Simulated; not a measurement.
# Al2O3 (R-3): relaxation of cell and atoms with PBE

Aim: the relaxation of cell and atoms of Al2O3 with PBE.

Program: an electronic-structure code. These are calculated values, not measurements. Logs are shortened: lines on timing, memory, paths and dates and some standing lists are left out, and cuts for length are marked.

## 1. The crystal as given

Symmetry: R-3, No. 148, trigonal system. The conventional cell has a = 4.798 Å, b = 4.798 Å, c = 13.388 Å, α = 90.00°, β = 90.00°, γ = 120.00°. Around Al (site symmetry 3) lie 6 O at 1.83 to 2.00 Å. Al (site symmetry -3) has 6 O at 1.92 Å as nearest neighbours. Around Al (site symmetry -3) lie 6 O at 1.91 Å. O (site symmetry 1) has 4 Al at 1.83 to 2.00 Å as nearest neighbours.

Measurements of this composition are mostly on another form, of space group No. 167.

## 2. Relaxation of cell and atoms, PBE, target pressure 30 GPa, at which the enthalpy is minimised

Contents of input.yaml:

```yaml
crystal:
  lattice:
    - [2.3988000139, 1.3849478338, 4.4627087]
    - [-2.3988000139, 1.3849478338, 4.4627087]
    - [0.0, -2.7698956675, 4.4627087]
  atoms:
    - { symbol: Al, position: [0.69319815, 0.69319815, 0.69319815] }
    - { symbol: Al, position: [0.30680185, 0.30680185, 0.30680185] }
    - { symbol: Al, position: [0.5, 0.5, 0.5] }
    - { symbol: Al, position: [0.0, 0.0, 0.0] }
    - { symbol: O, position: [0.10797252, 0.39603771, 0.72036147] }
    - { symbol: O, position: [0.27963853, 0.89202748, 0.60396229] }
    - { symbol: O, position: [0.60396229, 0.27963853, 0.89202748] }
    - { symbol: O, position: [0.39603771, 0.72036147, 0.10797252] }
    - { symbol: O, position: [0.72036147, 0.10797252, 0.39603771] }
    - { symbol: O, position: [0.89202748, 0.60396229, 0.27963853] }
hamiltonian:
  xc: pbe
  pseudopotentials: { kind: paw }
kpoints:
  mp_grid: { grid: [5, 5, 5] }
scf:
  occupations: { method: fermi_dirac, width: 0.05 }
output:
  forces: true
  stress: true
  eigenvalues: true
relax:
  f_tol: 0.01
  max_steps: 40
  cell: { stress_tol: 0.05, p_target: 30.0 }
```

Potentials or basis: built-in PAW.

Command:

```console
> dft run input.yaml --threads 4 --pin off --max-ram 11264MiB --backend cpu --events-out ev --progress --plain --runs-dir out
```

What it wrote:

```text
Warning: RAYON_NUM_THREADS=4 ignored (pool sized by the plan → 4); use --threads N
Engine: dft, aarch64-unknown-linux-gnu
Pseudopotentials: kind: paw
Pseudopotential: Al, paw, valence charge 3, recommended cutoff 420 eV (normal), Al.paw
Pseudopotential: O, paw, valence charge 6, recommended cutoff 420 eV (normal), O.paw
Functional definition: PBE
  parameter kappa = 0.804
  parameter beta = 0.06672455060314922
  exchange = pbe_x(kappa = kappa, mu = beta*pi^2/3)
  correlation = pbe_c(beta = beta)
Crystal: 10 atoms, lattice volume = 88.956 Å³
Basis set: ecut = 420 eV, 1725 PW (Γ), exchange–correlation on 72×72×72 points (8 copies of the dense FFT grid, shifted against one another)
Bands: 34, of which v1, the nominal top of the filled ones, is band 24 counted from 1 (23 counted from 0)
Symmetry: 6 space group operations
Space group: R-3 (ITA 148), of the structure as read, at distance tolerance 4.5e-5 Å
k-points: 23 of 125
Non-local potential: Al, projectors of the file, l = 0: 2, l = 1: 2, l = 2: 1
Non-local potential: O, projectors of the file, l = 0: 2, l = 1: 2, l = 2: 1
PAW form: soft (Blöchl's): semilocal exchange-correlation on the pseudo side does not see the compensation charge
PAW one-centre angular grid: Al, 110 points (default); XC on 64 Gauss nodes
PAW one-centre angular grid: O, 110 points (default); XC on 64 Gauss nodes
Initial density: superposition of atomic densities (neutral atoms: chi_scale 0, normalization atom), corrected by the library's trained network
Initial wavefunctions: pseudopotential atomic-orbital guess
Functional: x = pbe(κ = 0.804, μ = 0.2195149727645171), c = pbe(β = 0.06672455060314922)
SCF iter   1: F=—  HF=-5568.889656 eV  |F-HF|=—  |Δ(HF+E_count)|=         —  Δρ=2.19e-3  dr2=2.41e-3  ethr=1.77e-3  ⟨swp⟩=7.4  Hψ=4206  notcnv=0  defer=12
preconditioner: auto → Resta (q_TF=auto, 2.462 Å⁻¹)  ε∞=3.5  [insulator: Δε(μ)=6.064 eV  Ē_g=17.410 eV  σ=0.050 eV  W_gap=1.00  n_scr=20 (ndim 8)  ℏωp=27.3 eV  f_vac=0.004  D(μ)=0.00/eV (n_scr^D=0)  ε∞_Penn≈3.5]
SCF iter   2: F=—  HF=-5568.890547 eV  |F-HF|=—  |Δ(HF+E_count)|=   8.90e-4  Δρ=1.16e-3  dr2=6.60e-4  ethr=5.02e-6  ⟨swp⟩=2.0  Hψ=1502  notcnv=0  defer=47
SCF iter   3: F=—  HF=-5568.891061 eV  |F-HF|=—  |Δ(HF+E_count)|=   5.14e-4  Δρ=2.47e-4  dr2=3.90e-5  ethr=1.38e-6  ⟨swp⟩=2.0  Hψ=1108  notcnv=0  defer=47
SCF iter   4: F=—  HF=-5568.891088 eV  |F-HF|=—  |Δ(HF+E_count)|=   2.68e-5  Δρ=8.10e-5  dr2=4.45e-6  ethr=8.12e-8  ⟨swp⟩=2.0  Hψ=1133  notcnv=0  defer=47
SCF iter   5: F=—  HF=-5568.891090 eV  |F-HF|=—  |Δ(HF+E_count)|=   2.22e-6  Δρ=3.14e-5  dr2=6.46e-7  ethr=9.27e-9  ⟨swp⟩=2.0  Hψ=1120  notcnv=0  defer=47
SCF iter   6: F=-5568.891090 eV  HF=-5568.891090 eV  |F-HF|=4.31e-8  |Δ(HF+E_count)|=   1.56e-8  Δρ=6.20e-6  dr2=2.45e-8  ethr=2.08e-10  ⟨swp⟩=12.2  Hψ=4178  notcnv=0
SCF 1 converged in 6 iterations: F = -5568.891090 eV  dr2 = 2.45e-8
[... 104 lines left out ...]
Fermi energy:    11.756598 eV
--- Per-component energies (eV) ---
  E_band       = 79.703457
  E_kinetic    = 1201.399399
  E_local      = -2006.286517  (includes V_loc(G=0)·N_el)
  E_nonlocal   = 328.018812
  E_hartree    = 748.322752
  E_xc         = -618.342385
  E_vxc        = -703.191310  (∫ρ·V_xc dr)
  E_paw        = -2825.100532  (= ΣΔE_a)
  E_vpaw       = -236.897568  (= ΣTr[D̂ρ^β])
  E_aug_tail   = 0.015296  (compensation charges beyond the density's cutoff)
  E_ewald      = -2396.084354
  E_smearing   = -0.000000  (= −TS)
  E_closure    = 0.000000  (closes the sum)
  Σ components = -5568.057529   (vs F -5568.057529, Δ=0.00e0)
--- Forces (eV/Å), atoms counted from 1 ---
  atom   1  Al    -0.00000000     0.00000000     0.00032988
  atom   2  Al     0.00000000    -0.00000000    -0.00032988
  atom   3  Al     0.00000000     0.00000000    -0.00000000
  atom   4  Al     0.00000000     0.00000000     0.00000000
  atom   5  O      0.00055196    -0.00076496    -0.00016988
  atom   6  O     -0.00038650    -0.00086049     0.00016988
  atom   7  O      0.00093845     0.00009553     0.00016988
  atom   8  O     -0.00093845    -0.00009553    -0.00016988
  atom   9  O      0.00038650     0.00086049    -0.00016988
  atom  10  O     -0.00055196     0.00076496     0.00016988
  max |Σ_I F_I| component: 2.39e-18 eV/Å
--- Stress (GPa, compression-positive) ---
       29.972343       0.000009      -0.000000
       -0.000009      29.972343       0.000000
       -0.000000       0.000000      29.988741
  P = ⅓ Tr σ = 29.9778 GPa (299.778 kbar)
--- Band table (eV; the first three rows and the last of 23) ---
  k-point 0: bands = ["-11.5918", "-8.8872", "-8.5786", "-8.5786", "-8.5028", "-8.5028", "1.1745", "2.5127", "2.6624", "2.6624", "2.9507", "3.2785", "3.2785", "4.9428", "4.9705", "6.6198", "6.6198", "7.1076", "7.1076", "7.3530", "7.3530", "8.1326", "8.1326", "8.2927", "15.1549", "17.6749", "20.1170", "20.5145", "20.7627", "20.7627", "20.8756", "21.3080", "21.3080", "22.3183"]
  k-point 1: bands = ["-11.3730", "-9.0645", "-8.7892", "-8.7535", "-8.4553", "-8.3822", "1.3016", "2.0784", "2.5404", "2.5924", "3.0859", "3.9020", "4.0178", "5.3714", "5.6388", "6.0928", "6.2918", "6.8508", "6.8921", "7.1282", "7.2164", "7.7560", "8.0644", "8.2305", "15.9834", "18.2488", "19.3816", "19.9666", "20.0926", "20.4724", "21.0832", "21.1897", "21.8152", "22.2426"]
  k-point 2: bands = ["-10.7777", "-9.8411", "-8.8984", "-8.7278", "-8.4707", "-8.3838", "1.4616", "1.6690", "2.8847", "2.9891", "3.4934", "4.2712", "5.0326", "5.2170", "5.4053", "5.7266", "6.3008", "6.5390", "6.7612", "6.9747", "7.2064", "7.3671", "7.9149", "8.0163", "17.5022", "18.3067", "18.6855", "19.2090", "19.9853", "20.4333", "20.5616", "20.9423", "21.3661", "21.6723"]
  k-point 22: bands = ["-10.8557", "-9.6906", "-9.0212", "-8.8490", "-8.4066", "-8.3214", "1.8298", "2.3808", "3.0088", "3.1777", "3.9431", "4.0129", "4.4514", "4.9602", "5.4179", "5.5013", "5.9487", "6.2407", "6.6856", "6.8251", "7.0250", "7.1887", "7.6976", "7.9177", "17.6479", "17.9719", "19.4635", "19.8589", "20.4150", "20.7469", "20.7605", "21.4787", "21.6809", "21.8862"]
--- Relaxed structure (8 steps of the walk, 8 accepted, 2 SCFs on fresh bases) ---
  F+E_penalty+E_count = -5568.05752911 eV   max|allowed force component| = 9.385e-4 eV/Å   (the final SCF, on the basis selected at the relaxed cell)
  cell:  # Å, volume = 81.3023 Å³
    - [2.3419844187055454, 1.3521453345935366, 4.279021279165096]
    - [-2.3419844187055454, 1.3521453345935366, 4.279021279165096]
    - [7.09681283964259e-19, -2.7042906691391315, 4.279021279180245]
  atoms:
    - { symbol: Al, position: [0.6959511060286336, 0.6959511060286336, 0.6959511060286336] }
    - { symbol: Al, position: [0.3040488939713659, 0.3040488939713659, 0.3040488939713659] }
    - { symbol: Al, position: [0.4999999999999999, 0.4999999999999999, 0.4999999999999998] }
    - { symbol: Al, position: [2.896840769585643e-20, 1.0043725358974949e-19, -1.099698926456658e-19] }
    - { symbol: O, position: [0.10896868767277507, 0.3956145463639952, 0.7282260861560865] }
    - { symbol: O, position: [0.27177391384391325, 0.8910313123272248, 0.6043854536360047] }
    - { symbol: O, position: [0.6043854536360046, 0.27177391384391314, 0.8910313123272247] }
    - { symbol: O, position: [0.3956145463639952, 0.7282260861560866, 0.10896868767277507] }
    - { symbol: O, position: [0.7282260861560865, 0.10896868767277507, 0.3956145463639951] }
    - { symbol: O, position: [0.8910313123272248, 0.6043854536360046, 0.2717739138439133] }
```

It took 10 s on 4 threads of Arm Neoverse V2, shared host; peak memory 0.41 GiB.

What came out:

```yaml
Free_energy: -5568.0575 eV
Relaxed_volume: 8.13 Å³/atom
Relaxed_cell: a = 5.062 Å, b = 5.062 Å, c = 5.062 Å, α = 55.12°, β = 55.12°, γ = 55.12°
Space_group_after_relaxing_to_0.05_Å: R-3 (No. 148)
Energy_change_on_relaxing_the_enthalpy_is_what_falls: +83.4 meV/atom
Ionic_steps: 10
Pressure_after_relaxing: 30.0 GPa
Band_gap_on_the_k_mesh: 6.86 eV, direct
```

Step by step:
| step | energy change (eV) | largest force (eV/Å) | volume (Å³) |
| --- | --- | --- | --- |
| 1 | 0.0000 | 0.2489 | 88.96 |
| 2 | 0.3456 | 0.3194 | 84.44 |
| 3 | 0.8314 | 0.2223 | 81.21 |
| 4 | 0.7800 | 0.1550 | 81.47 |
| 5 | 0.7787 | 0.0567 | 81.47 |
| 6 | 0.7776 | 0.0066 | 81.47 |
| 7 | 0.7772 | 0.0003 | 81.47 |
| 8 | 0.8017 | 0.0013 | 81.47 |
| 9 | 0.8326 | 0.0010 | 81.30 |
| 10 | 0.8336 | 0.0010 | 81.30 |

Final structure:
```
Al O
1.0
     2.34198    1.35215    4.27902
    -2.34198    1.35215    4.27902
     0.00000   -2.70429    4.27902
Al O
4 6
Direct
  0.69595 0.69595 0.69595
  0.30405 0.30405 0.30405
  0.50000 0.50000 0.50000
  0.00000 0.00000 0.00000
  0.10897 0.39561 0.72823
  0.27177 0.89103 0.60439
  0.60439 0.27177 0.89103
  0.39561 0.72823 0.10897
  0.72823 0.10897 0.39561
  0.89103 0.60439 0.27177
```

Levels at points of the mesh, in eV from the valence-band top:
```csv
k point,band 20,band 21,band 22,band 23,band 24,band 25,band 26,band 27,band 28,band 29
"(0.00, 0.00, 0.00)",-0.94,-0.94,-0.16,-0.16,0.00,6.86,9.38,11.82,12.22,12.47
```

Caveat: odd divisions of the mesh miss points on the zone boundary, where band edges often lie, so the gap on the mesh can be too wide; the plane-wave basis is chosen anew once the cell has moved, so the energies of steps on either side of that aren't comparable; the pressure holds a Pulay correction of +0.9 GPa for the finite cutoff.
